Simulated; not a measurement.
This script for cell relaxations under several functionals of AlFe3C, space group Pm-3m with the program, Python API holds a mistake.

`alfe3c.cif`
```cif
data_AlFe3C
_cell_length_a 3.789775
_cell_length_b 3.789775
_cell_length_c 3.789775
_cell_angle_alpha 90.00000
_cell_angle_beta 90.00000
_cell_angle_gamma 90.00000
_symmetry_space_group_name_H-M 'P 1'
_symmetry_Int_Tables_number 1
loop_
_symmetry_equiv_pos_as_xyz
'x, y, z'
loop_
_atom_site_label
_atom_site_type_symbol
_atom_site_fract_x
_atom_site_fract_y
_atom_site_fract_z
Al1 Al    0.000000    0.000000    0.000000
Fe2 Fe    0.000000    0.500000    0.500000
Fe3 Fe    0.500000    0.500000    0.000000
Fe4 Fe    0.500000    0.000000    0.500000
C5 C    0.500000    0.500000    0.500000
```

`alfe3c.py`:
```python
"""How the lattice of AlFe3C depends on the functional."""

import logging
import sys

import dft as az
from ase.io import read
import numpy as np

logging.basicConfig(stream=sys.stdout, format="[%(levelname)s] %(message)s")
log = logging.getLogger("alfe3c")
log.setLevel(logging.INFO)

def edges_and_angles(cell):
    cell = np.asarray(cell)
    a, b, c = np.linalg.norm(cell, axis=1)
    cosines = cell[1] @ cell[2] / (b * c), cell[0] @ cell[2] / (a * c), cell[0] @ cell[1] / (a * b)
    return (a, b, c, *np.degrees(np.arccos(cosines)))


def main() -> None:
    atoms = read("alfe3c.cif")
    system = az.Crystal.from_ase(atoms).moments(Fe=4.5)

    setup = (
        system
        .basis(34 * az.Ry)
        .kpoints(6, 6, 6)  # the mesh must be finer for metals
        .occupations("fermi_dirac", width=0.15)
        .spin(az.SpinTreatment.COLLINEAR)
        .scf(tolerance=1e-10)
        .relax(cell=True, force_tolerance=0.005, max_steps=30)  # relax until the tolerances are met
    )

    levels = [("pbesol", "none"), ("blyp", "d3bj"), ("pbesol", "d3bj")]
    log.info("level            a       b       c    alpha   beta  gamma  V/atom  steps")
    for name, dispersion in levels:
        seen = []
        run = setup.functional(name, dispersion=dispersion).session().plan()
        res = run.execute(on_event=lambda e: seen.append(e) if e["event"] == "relax_step" else None)
        cell = res.lattice.cell_ang
        label = name if dispersion == "none" else f"{name}+{dispersion}"
        print("{:13s} {:7.4f} {:7.4f} {:7.4f} {:6.2f} {:6.2f} {:6.2f}".format(label, *edges_and_angles(cell)), f"{abs(np.linalg.det(cell)) / len(res.lattice.sites):7.3f} {len(seen):5d}")


if __name__ == "__main__":
    main()
```

Output of `python alfe3c.py`:
```text
Traceback (most recent call last):
  File "alfe3c.py", line 47, in <module>
    main()
    ~~~~^^
  File "alfe3c.py", line 27, in main
    .basis(34 * az.Ry)
     ^^^^^
AttributeError: 'Crystal' object has no attribute 'basis'
```

What is wrong, and how is it mended?

The fault: settings are called on the crystal, without .calculation(). The change:

```diff
--- before
+++ after
@@ -25,3 +25,3 @@
     setup = (
-        system
+        system.calculation()
         .basis(34 * az.Ry)
```

With that change:

```console
$ python alfe3c.py
[INFO] level            a       b       c    alpha   beta  gamma  V/atom  steps
DeckWarning: where an SCF of this run starts from atoms to list the orders of its open shells, Fe (sites 1, 2, 3, from 0) starts with 4.00 μB on its 3d shell, in the place of the 4.50 μB that the [...]
pbesol         3.6965  3.6965  3.6965  90.00  90.00  90.00  10.102     6
RunWarning: the net moment that the starting moments add up to was not kept: the SCF closed with a net magnetisation of 1.3e0 μB in size, at most 0.1 of the 13.5 μB that the starting moments add up [...]
blyp+d3bj      3.7116  3.7116  3.7116  90.00  90.00  90.00  10.226     6
pbesol+d3bj    3.6704  3.6704  3.6704  90.00  90.00  90.00   9.890     6
```
(Warnings from the package without file and line, shortened, repeats left out.)

Caveats:
- The SCF didn't keep the moments it started from (some shrank, vanished or turned); what is printed is the state reached.
- Forces vanish by symmetry, so the ions can't move, and the end may be a saddle.
- BLYP and dispersion corrections can be off by several per cent in the lattices of metals, and by several GPa in the pressure at a fixed cell.
- For a metal this k-point mesh is coarse: on a finer one energies can move by several to tens of meV an atom and pressures by half a GPa or more, differences at one mesh by less.
- The structure comes from a database of computed cells and needn't be a stable or known phase.
- Finished in 57 s on 1 thread of AMD EPYC 9R45 96-Core Processor (Zen 5), on a shared host, peak memory 0.59 GiB.

(A comment or docstring line of the script was reworded after the run, the code is as it ran.)
